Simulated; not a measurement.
# Ba2N (R-3m): notebook

The runs below take Ba2N through relaxation of cell and atoms, with PBEsol.

Everything below comes from runs of the program. Logs are shortened: lines on timing, memory, paths and dates and some standing lists are left out, and cuts for length are marked.

### Step 1. The crystal as given

Symmetry: R-3m, No. 166, trigonal system. Conventional cell: a = 4.029 Å, b = 4.029 Å, c = 22.425 Å, α = 90.00°, β = 90.00°, γ = 120.00°. Ba (site symmetry 3m) has 3 N at 2.77 Å as nearest neighbours. N (site symmetry -3m) is surrounded by 6 Ba at 2.77 Å.

### Step 2. Relaxation of cell and atoms, PBEsol

File input.yaml:

```yaml
crystal:
  lattice:
    - [2.0145, 1.1630721173, 7.475]
    - [-2.0145, 1.1630721173, 7.475]
    - [0.0, -2.3261442346, 7.475]
  atoms:
    - { symbol: Ba, position: [0.73353, 0.73353, 0.73353] }
    - { symbol: Ba, position: [0.26647, 0.26647, 0.26647] }
    - { symbol: "N", position: [0.0, 0.0, 0.0] }
hamiltonian:
  xc: pbesol
  pseudopotentials: { kind: paw }
kpoints:
  mp_grid: { grid: [8, 8, 8] }
scf:
  occupations: { method: fermi_dirac, width: 0.05 }
output:
  forces: true
  stress: true
  eigenvalues: true
relax:
  f_tol: 0.01
  max_steps: 40
  cell: { stress_tol: 0.05 }
```

Potentials or basis: built-in PAW.

Command:

```sh
> dft run input.yaml --threads 2 --pin off --max-ram 5632MiB --backend cpu --events-out ev --progress --plain --runs-dir out
```

The log of the run:

```text
Warning: RAYON_NUM_THREADS=2 ignored (pool sized by the plan → 2); use --threads N
basis.fft_grid_basis auto: the FFT boxes are laid along the combinations [[1, 0, -1], [0, 1, -1], [0, 0, 1]] of the cell's own vectors, 4.029, 4.029 and 7.829 Å long. The dense box has 27×27×54 points. Along the cell's own vectors, as sized, it would have 54×54×54, 4.00 times as many. Of the 12 symmetry operations that the crystal satisfies within crystal.symmetry.tolerance (time reversal apart; of a slab, those that keep its plane) the dense box along the cell's own vectors carries 12, and the one as laid loses 8 of those. basis.fft_grid_basis: typed keeps the cell's own vectors: state it where this run's energies or levels are differenced outside the engine with another run's, or held beside a run that keeps those vectors.
Engine: dft, x86_64-unknown-linux-gnu
Pseudopotentials: kind: paw
Pseudopotential: Ba, paw, valence charge 10, recommended cutoff 420 eV (normal), Ba.paw
Pseudopotential: N, paw, valence charge 5, recommended cutoff 420 eV (normal), N.paw
Functional definition: PBEsol
  exchange = pbesol_x
  correlation = pbesol_c
Crystal: 3 atoms, lattice volume = 105.084 Å³
Basis set: ecut = 420 eV, 2047 PW (Γ), FFT grids on a1−a3, a2−a3, a3, exchange–correlation on 54×54×108 points (8 copies of the dense FFT grid, shifted against one another)
Bands: 17, of which v1, the nominal top of the filled ones, is band 13 counted from 1 (12 counted from 0)
Symmetry: 12 space group operations
Space group: R-3m (ITA 166), of the structure as read, at distance tolerance 4.7e-5 Å
k-points: 65 of 512
Non-local potential: Ba, projectors of the file, l = 0: 3, l = 1: 2, l = 2: 2, l = 3: 2
Non-local potential: N, projectors of the file, l = 0: 2, l = 1: 2, l = 2: 1
PAW form: soft (Blöchl's): semilocal exchange-correlation on the pseudo side does not see the compensation charge
PAW frozen core: Ba, regenerated for the run's functional, and the local potential with it (the file was generated under x = pbe(κ = 0.804, μ = 0.2195149727645171), c = pbe(β = 0.06672455060314922))
PAW frozen core: N, regenerated for the run's functional, and the local potential with it (the file was generated under x = pbe(κ = 0.804, μ = 0.2195149727645171), c = pbe(β = 0.06672455060314922))
PAW one-centre angular grid: Ba, 194 points (default); XC on 64 Gauss nodes
PAW one-centre angular grid: N, 110 points (default); XC on 64 Gauss nodes
Initial density: superposition of atomic densities (neutral atoms: chi_scale 0, normalization atom), corrected by the library's trained network
Initial wavefunctions: pseudopotential atomic-orbital guess
Functional: x = pbesol(κ = 0.804, μ = 0.12345679012345678), c = pbesol(β = 0.046)
SCF iter   1: F=—  HF=-12105.298193 eV  |F-HF|=—  |Δ(HF+E_count)|=         —  Δρ=1.22e-2  dr2=2.65e-1  ethr=1.77e-3  ⟨swp⟩=7.2  Hψ=7050  notcnv=0
preconditioner: auto → Kerker (q_TF=auto, 2.148 Å⁻¹)  [metal: Δε(μ)=0.012 eV  Ē_g=10.872 eV  σ=0.050 eV  W_gap=0.06  n_scr=22 (ndim 8)  ℏωp=16.6 eV  f_vac=0.000  D(μ)=2.28/eV (n_scr^D=16)]
SCF iter   2: F=—  HF=-12105.265097 eV  |F-HF|=—  |Δ(HF+E_count)|=   3.31e-2  Δρ=5.86e-3  dr2=3.47e-2  ethr=1.06e-3  ⟨swp⟩=2.4  Hψ=2178  notcnv=0
SCF iter   3: F=—  HF=-12105.259131 eV  |F-HF|=—  |Δ(HF+E_count)|=   5.97e-3  Δρ=1.08e-3  dr2=3.70e-3  ethr=1.39e-4  ⟨swp⟩=2.0  Hψ=1652  notcnv=0
SCF iter   4: F=—  HF=-12105.258747 eV  |F-HF|=—  |Δ(HF+E_count)|=   3.84e-4  Δρ=2.93e-4  dr2=3.25e-4  ethr=1.48e-5  ⟨swp⟩=2.7  Hψ=1718  notcnv=0
SCF iter   5: F=—  HF=-12105.258712 eV  |F-HF|=—  |Δ(HF+E_count)|=   3.49e-5  Δρ=1.07e-4  dr2=3.44e-5  ethr=1.30e-6  ⟨swp⟩=1.7  Hψ=1154  notcnv=0
SCF iter   6: F=—  HF=-12105.258717 eV  |F-HF|=—  |Δ(HF+E_count)|=   4.39e-6  Δρ=2.91e-5  dr2=2.16e-6  ethr=1.38e-7  ⟨swp⟩=2.5  Hψ=1581  notcnv=0
SCF iter   7: F=—  HF=-12105.258717 eV  |F-HF|=—  |Δ(HF+E_count)|=   9.79e-8  Δρ=7.21e-6  dr2=1.01e-7  ethr=8.64e-9  ⟨swp⟩=2.7  Hψ=1794  notcnv=0
SCF iter   8: F=-12105.258717 eV  HF=-12105.258717 eV  |F-HF|=9.82e-11  |Δ(HF+E_count)|=   1.04e-8  Δρ=1.35e-6  dr2=4.45e-9  ethr=4.00e-10  ⟨swp⟩=5.6  Hψ=5414  notcnv=0
SCF 1 converged in 8 iterations: F = -12105.258717 eV  dr2 = 4.45e-9
relax step   1: F+E_penalty+E_count = -12105.25871678 eV  Δ(F+E_penalty+E_count) = +0.000e0 eV  max|allowed force component| = 3.481e-1 eV/Å  Δτ_max = 0.0000 Å  P = -1.781 GPa  Ω = 105.084 Å³  (8 SCF iters, dr2 threshold 1.00e-7 eV, accepted)
Crystal: 3 atoms, lattice volume = 100.540 Å³
Basis set: ecut = 420 eV, 1987 PW (Γ), FFT grids on a1−a3, a2−a3, a3, exchange–correlation on 54×54×108 points (8 copies of the dense FFT grid, shifted against one another)
Initial density: handed on by an earlier stage of this run
Initial wavefunctions: those handed on with the density
SCF iter   1: F=—  HF=-12105.330609 eV  |F-HF|=—  |Δ(HF+E_count)|=         —  Δρ=2.29e-2  dr2=1.68e0  ethr=3.10e-3  ⟨swp⟩=7.5  Hψ=6793  notcnv=0
preconditioner: auto → Kerker (q_TF=auto, 2.164 Å⁻¹)  [metal: Δε(μ)=0.021 eV  Ē_g=11.427 eV  σ=0.050 eV  W_gap=0.11  n_scr=22 (ndim 8)  ℏωp=17.0 eV  f_vac=0.000  D(μ)=2.79/eV (n_scr^D=22)]
SCF iter   2: F=—  HF=-12105.126229 eV  |F-HF|=—  |Δ(HF+E_count)|=   2.04e-1  Δρ=1.00e-2  dr2=4.02e-1  ethr=3.10e-3  ⟨swp⟩=2.5  Hψ=2199  notcnv=0
SCF iter   3: F=—  HF=-12105.077701 eV  |F-HF|=—  |Δ(HF+E_count)|=   4.85e-2  Δρ=4.92e-3  dr2=2.30e-1  ethr=1.61e-3  ⟨swp⟩=2.0  Hψ=1237  notcnv=0
SCF iter   4: F=—  HF=-12105.031716 eV  |F-HF|=—  |Δ(HF+E_count)|=   4.60e-2  Δρ=1.68e-3  dr2=3.29e-3  ethr=9.21e-4  ⟨swp⟩=3.9  Hψ=2157  notcnv=0
SCF iter   5: F=—  HF=-12105.031477 eV  |F-HF|=—  |Δ(HF+E_count)|=   2.38e-4  Δρ=5.19e-4  dr2=9.67e-4  ethr=1.32e-5  ⟨swp⟩=2.9  Hψ=2234  notcnv=0
SCF iter   6: F=—  HF=-12105.031344 eV  |F-HF|=—  |Δ(HF+E_count)|=   1.33e-4  Δρ=1.29e-4  dr2=2.76e-5  ethr=3.87e-6  ⟨swp⟩=2.0  Hψ=1320  notcnv=0
SCF iter   7: F=—  HF=-12105.031358 eV  |F-HF|=—  |Δ(HF+E_count)|=   1.38e-5  Δρ=2.94e-5  dr2=1.55e-6  ethr=1.10e-7  ⟨swp⟩=2.6  Hψ=1745  notcnv=0
SCF iter   8: F=-12105.031358 eV  HF=-12105.031358 eV  |F-HF|=1.65e-8  |Δ(HF+E_count)|=   6.18e-7  Δρ=8.90e-6  dr2=1.47e-7  ethr=1.20e-9  ⟨swp⟩=7.0  Hψ=6167  notcnv=0
SCF 2 converged in 8 iterations: F = -12105.031358 eV  dr2 = 1.47e-7
relax step   2: F+E_penalty+E_count = -12105.03135828 eV  Δ(F+E_penalty+E_count) = +2.274e-1 eV  max|allowed force component| = 1.516e0 eV/Å  Δτ_max = 0.1954 Å  P = +3.447 GPa  Ω = 100.540 Å³  energy of the carried Pulay correction = +2.603e-3 eV  (8 SCF iters, dr2 threshold 3.00e-7 eV, rejected (line search))
Crystal: 3 atoms, lattice volume = 100.860 Å³
[... 28 lines left out ...]
Crystal: 3 atoms, lattice volume = 100.123 Å³
Basis set: ecut = 420 eV, 1981 PW (Γ), FFT grids on a1−a3, a2−a3, a3, exchange–correlation on 54×54×108 points (8 copies of the dense FFT grid, shifted against one another)
iter 1 solved again at ethr=1.31e-7 eV; its pass at ethr=3.10e-3 eV (dr2=3.28e-5 eV) is discarded
SCF iter   1: F=—  HF=-12105.301772 eV  |F-HF|=—  |Δ(HF+E_count)|=         —  Δρ=2.31e-4  dr2=5.58e-5  ethr=1.31e-7  ⟨swp⟩=3.1  Hψ=8494  notcnv=0
preconditioner: auto → Kerker (q_TF=auto, 2.165 Å⁻¹)  [metal: Δε(μ)=0.017 eV  Ē_g=11.026 eV  σ=0.050 eV  W_gap=0.08  n_scr=22 (ndim 8)  ℏωp=17.0 eV  f_vac=0.000  D(μ)=2.68/eV (n_scr^D=22)]
SCF iter   2: F=—  HF=-12105.301775 eV  |F-HF|=—  |Δ(HF+E_count)|=   3.94e-6  Δρ=1.35e-4  dr2=1.89e-5  ethr=1.31e-7  ⟨swp⟩=1.9  Hψ=1332  notcnv=0
SCF iter   3: F=—  HF=-12105.301778 eV  |F-HF|=—  |Δ(HF+E_count)|=   2.83e-6  Δρ=9.44e-5  dr2=1.19e-5  ethr=7.57e-8  ⟨swp⟩=3.0  Hψ=1957  notcnv=0
SCF iter   4: F=—  HF=-12105.301777 eV  |F-HF|=—  |Δ(HF+E_count)|=   1.27e-6  Δρ=1.66e-5  dr2=3.41e-7  ethr=4.74e-8  ⟨swp⟩=2.0  Hψ=1309  notcnv=0
SCF iter   5: F=-12105.301777 eV  HF=-12105.301777 eV  |F-HF|=1.24e-10  |Δ(HF+E_count)|=   1.43e-7  Δρ=3.45e-6  dr2=2.56e-8  ethr=1.62e-10  ⟨swp⟩=3.7  Hψ=4992  notcnv=0
SCF 5 converged in 5 iterations: F = -12105.301777 eV  dr2 = 2.56e-8
relax step   5: F+E_penalty+E_count = -12105.30177715 eV  Δ(F+E_penalty+E_count) = +7.493e-5 eV  max|allowed force component| = 2.937e-3 eV/Å  Δτ_max = 0.0042 Å  P = -0.002 GPa  Ω = 100.123 Å³  energy of the carried Pulay correction = +2.848e-3 eV  (5 SCF iters, dr2 threshold 4.05e-8 eV, accepted)
Initial wavefunctions: pseudopotential atomic-orbital guess (no wavefunctions were taken with the density)
iter 1 solved again at ethr=1.28e-6 eV; its pass at ethr=3.10e-3 eV (dr2=3.20e-4 eV) is discarded
SCF iter   1: F=—  HF=-12105.299659 eV  |F-HF|=—  |Δ(HF+E_count)|=         —  Δρ=1.07e-4  dr2=2.13e-6  ethr=1.28e-6  ⟨swp⟩=2.9  Hψ=9596  notcnv=0
preconditioner: auto → Kerker (q_TF=auto, 2.165 Å⁻¹)  [metal: Δε(μ)=0.018 eV  Ē_g=11.024 eV  σ=0.050 eV  W_gap=0.09  n_scr=22 (ndim 8)  ℏωp=17.0 eV  f_vac=0.000  D(μ)=2.67/eV (n_scr^D=22)]
SCF iter   2: F=—  HF=-12105.299668 eV  |F-HF|=—  |Δ(HF+E_count)|=   9.03e-6  Δρ=5.46e-5  dr2=8.14e-7  ethr=8.52e-9  ⟨swp⟩=2.0  Hψ=1814  notcnv=0
SCF iter   3: F=—  HF=-12105.299669 eV  |F-HF|=—  |Δ(HF+E_count)|=   8.15e-7  Δρ=2.69e-5  dr2=9.49e-8  ethr=3.25e-9  ⟨swp⟩=2.0  Hψ=1299  notcnv=0
SCF iter   4: F=—  HF=-12105.299669 eV  |F-HF|=—  |Δ(HF+E_count)|=   2.96e-7  Δρ=1.22e-6  dr2=2.65e-9  ethr=3.80e-10  ⟨swp⟩=2.0  Hψ=1791  notcnv=0
SCF iter   5: F=—  HF=-12105.299669 eV  |F-HF|=—  |Δ(HF+E_count)|=  3.64e-10  Δρ=3.76e-7  dr2=2.72e-10  ethr=1.06e-11  ⟨swp⟩=2.2  Hψ=1442  notcnv=0
SCF iter   6: F=-12105.299669 eV  HF=-12105.299669 eV  |F-HF|=3.64e-12  |Δ(HF+E_count)|=  4.73e-11  Δρ=1.06e-7  dr2=1.17e-11  ethr=1.00e-12  ⟨swp⟩=6.2  Hψ=5415  notcnv=0
SCF 6 converged in 6 iterations: F = -12105.299669 eV  dr2 = 1.17e-11
relax step   6: F+E_penalty+E_count = -12105.29966880 eV  Δ(F+E_penalty+E_count) = +2.108e-3 eV  max|allowed force component| = 2.699e-3 eV/Å  Δτ_max = 0.0000 Å  P = -0.038 GPa  Ω = 100.123 Å³  stress off target by 4.99e-2 GPa  SCF on the basis re-selected at this cell (its energy is not comparable with the rows above)  (6 SCF iters)
basis re-selected at this cell: Δ(F+E_penalty+E_count) = +2.108e-3 eV, ΔP = -0.037 GPa vs the last step (what re-selecting the basis moved, of the pressure what is left beyond the Pulay correction that the steps carried, after the strain that the cell walked since its last selection, with what the two solves' SCF thresholds leave and, on support functions, any second-order correction that the steps lacked; it is no measure of the basis error at this ecutwfc). This SCF's stress stands 4.99e-2 GPa from its target on what of the cell is left free (relax.cell.stress_tol is 5.00e-2 GPa) and its largest allowed force component is 2.70e-3 eV/Å (relax.f_tol is 1.00e-2 eV/Å): within both
SCF converged after 6 iterations
Free energy (F): -12105.299669 eV
Harris-Foulkes:  -12105.299669 eV  (|F-HF|=3.64e-12)
Internal energy: -12105.278840 eV  (E = F + TS)
E sigma→0 (E₀):  -12105.289254 eV
Entropy (-TS):   -0.020829 eV (-6.943 meV/atom)
Fermi energy:    8.164469 eV
--- Per-component energies (eV) ---
  E_band       = -102.233152
  E_kinetic    = 466.790328
  E_local      = -1227.677881  (includes V_loc(G=0)·N_el)
  E_nonlocal   = 163.442551
  E_hartree    = 467.810694
  E_xc         = -393.782502
  E_vxc        = -348.055035  (∫ρ·V_xc dr)
  E_paw        = -10402.958649  (= ΣΔE_a)
  E_vpaw       = -92.354594  (= ΣTr[D̂ρ^β])
  E_aug_tail   = 0.000082  (compensation charges beyond the density's cutoff)
  E_ewald      = -1179.234428
  E_core_change = 0.330965  (= ΣΔE_core)
  E_smearing   = -0.020829  (= −TS)
  E_closure    = 0.000000  (closes the sum)
  Σ components = -12105.299669   (vs F -12105.299669, Δ=0.00e0)
--- Forces (eV/Å), atoms counted from 1 ---
  atom   1  Ba     0.00000000     0.00000000     0.00269896
  atom   2  Ba    -0.00000000    -0.00000000    -0.00269896
  atom   3  N      0.00000000     0.00000000    -0.00000000
  max |Σ_I F_I| component: 1.16e-18 eV/Å
--- Stress (GPa, compression-positive) ---
       -0.049879       0.000000       0.000000
        0.000000      -0.049879      -0.000000
        0.000000      -0.000000      -0.015575
  P = ⅓ Tr σ = -0.0384 GPa (-0.384 kbar)
--- Band table (eV; the first three rows and the last of 65) ---
  k-point 0: bands = ["-19.9048", "-19.7056", "-6.5481", "-4.5931", "-4.5931", "-4.5585", "-4.4728", "-4.4728", "-2.8112", "5.2203", "6.0560", "6.0560", "6.6838", "9.7585", "10.1105", "10.6649", "10.6649"]
  k-point 1: bands = ["-19.8769", "-19.6912", "-6.5205", "-4.8668", "-4.6888", "-4.6670", "-4.5261", "-4.4864", "-2.7098", "5.4870", "5.8231", "6.1366", "7.2287", "9.5336", "10.0085", "10.4259", "10.9056"]
  k-point 2: bands = ["-19.8058", "-19.6584", "-6.5243", "-5.3425", "-4.9993", "-4.8150", "-4.5531", "-4.5438", "-2.6688", "5.6505", "6.2226", "6.2931", "7.7489", "8.9099", "9.9859", "10.5935", "10.9658"]
  k-point 64: bands = ["-19.9008", "-19.7100", "-6.4990", "-4.6734", "-4.5894", "-4.5894", "-4.4767", "-4.4767", "-2.7491", "5.1308", "6.0609", "6.0609", "7.4446", "8.5625", "10.3079", "10.7191", "10.7191"]
--- Relaxed structure (5 steps of the walk, 4 accepted, 1 SCFs on fresh bases) ---
  F+E_penalty+E_count = -12105.29966880 eV   max|allowed force component| = 2.699e-3 eV/Å   (the final SCF, on the basis selected at the relaxed cell)
  cell:  # Å, volume = 100.1229 Å³
    - [1.9646851744639775, 1.1343115143496443, 7.487846202856943]
    - [-1.9646851744639775, 1.1343115143496443, 7.487846202856943]
    - [6.585059850165972e-33, -2.2686230286992886, 7.487846202856943]
  atoms:
    - { symbol: Ba, position: [0.7324389732117359, 0.7324389732117359, 0.7324389732117359] }
    - { symbol: Ba, position: [0.26756102678826416, 0.26756102678826416, 0.26756102678826416] }
    - { symbol: N, position: [-2.578555891455679e-20, -2.5785558914556747e-20, -2.5785558914556807e-20] }
```

It took 27 s on 2 threads of Intel Xeon Platinum 8375C at 2.90GHz (Ice Lake), shared host; peak memory 0.49 GiB.

Results:

| Property | Result |
| --- | --- |
| Free energy | -12105.2997 eV |
| Relaxed volume | 33.37 Å³/atom |
| Relaxed cell | a = 7.824 Å, b = 7.824 Å, c = 7.824 Å, α = 29.09°, β = 29.09°, γ = 29.09° |
| Space group after relaxing (to 0.05 Å) | R-3m (No. 166) |
| Energy gained by relaxing | 13.7 meV/atom |
| Ionic steps | 5 |
| Pressure after relaxing | 0.0 GPa |
| Band gap on the k mesh | none (metal or under the smearing width) |

Forces on the atoms (eV/Å):
```
Ba   0.000  0.000  0.003
Ba   0.000  0.000 -0.003
N    0.000  0.000  0.000
```

The path:
```tsv
step	energy change (eV)	largest force (eV/Å)	volume (Å³)
1	0.0000	0.3481	105.08
2	-0.0391	0.0352	100.86
3	-0.0431	0.0024	99.77
4	-0.0431	0.0029	100.12
5	-0.0410	0.0027	100.12
```

Final structure:
```
Ba N
1.0
     1.96469    1.13431    7.48785
    -1.96469    1.13431    7.48785
     0.00000   -2.26862    7.48785
Ba N
2 1
Direct
  0.73244 0.73244 0.73244
  0.26756 0.26756 0.26756
  0.00000 0.00000 0.00000
```

Caveat: the plane-wave basis is chosen anew once the cell has moved, so the energies of steps on either side of that aren't comparable; the PAW data sets come from PBE, with cores solved anew for the run's functional, which leaves a small shift of forces and pressure.

### Step 3. Relaxation of cell and atoms, PBEsol, target pressure 2 GPa, at which the enthalpy is minimised

input.yaml, as its differences from that of step 2:

```diff
@@ -23,2 +23,2 @@
   max_steps: 40
-  cell: { stress_tol: 0.05 }
+  cell: { stress_tol: 0.05, p_target: 2.0 }
```

Potentials or basis: built-in PAW.

Command:

```sh
> dft run input.yaml --threads 2 --pin off --max-ram 5632MiB --backend cpu --events-out ev --progress --plain --runs-dir out
```

Wall time 35 s (2 threads of Intel Xeon Platinum 8375C at 2.90GHz (Ice Lake), shared host); peak memory 0.47 GiB.

It converged, with:

| Quantity | Value |
| --- | --- |
| Free energy | -12105.2491 eV |
| Relaxed volume | 30.43 Å³/atom |
| Relaxed cell | a = 7.503 Å, b = 7.503 Å, c = 7.503 Å, α = 29.61°, β = 29.61°, γ = 29.61° |
| Space group after relaxing (to 0.05 Å) | R-3m (No. 166) |
| Energy change on relaxing (the enthalpy is what falls) | +3.2 meV/atom |
| Ionic steps | 8 |
| Pressure after relaxing | 2.0 GPa |
| Band gap on the k mesh | none (metal or under the smearing width) |

The path:
```tsv
step	energy change (eV)	largest force (eV/Å)	volume (Å³)
1	0.0000	0.3481	105.08
2	-0.0364	0.1824	98.10
3	0.0073	0.0507	91.15
4	0.0038	0.0458	91.43
5	0.0023	0.0004	91.54
6	0.0064	0.0001	91.54
7	0.0095	0.0003	91.28
8	0.0096	0.0003	91.28
```

Final structure:
```yaml
crystal:
  lattice:
    - [1.91721, 1.10690, 7.16865]
    - [-1.91721, 1.10690, 7.16865]
    - [0.00000, -2.21381, 7.16865]
  atoms:
    - { symbol: Ba, position: [0.73549, 0.73549, 0.73549] }
    - { symbol: Ba, position: [0.26451, 0.26451, 0.26451] }
    - { symbol: N, position: [0.00000, 0.00000, 0.00000] }
```

Levels at points of the mesh, in eV from the Fermi level:
| k point | band 9 | band 10 | band 11 | band 12 | band 13 | band 14 | band 15 | band 16 | band 17 |
| --- | --- | --- | --- | --- | --- | --- | --- | --- | --- |
| (0.00, 0.00, 0.00) | -10.81 | -2.98 | -2.13 | -2.13 | -1.43 | 1.65 | 2.03 | 2.64 | 2.64 |
| (0.00, 0.00, -0.50) | -10.93 | -2.43 | -1.75 | -1.67 | 0.00 | 0.91 | 1.57 | 2.21 | 3.09 |
| (0.00, -0.50, -0.50) | -10.97 | -2.56 | -1.79 | -1.75 | -0.33 | 0.60 | 1.57 | 2.99 | 4.56 |
| (-0.50, -0.50, -0.50) | -10.69 | -3.08 | -2.12 | -2.12 | -0.61 | 0.56 | 2.22 | 2.70 | 2.70 |

Caveat: the plane-wave basis is chosen anew once the cell has moved, so the energies of steps on either side of that aren't comparable; the PAW data sets come from PBE, with cores solved anew for the run's functional, which leaves a small shift of forces and pressure.

(Part 1 of 2 ends here.)
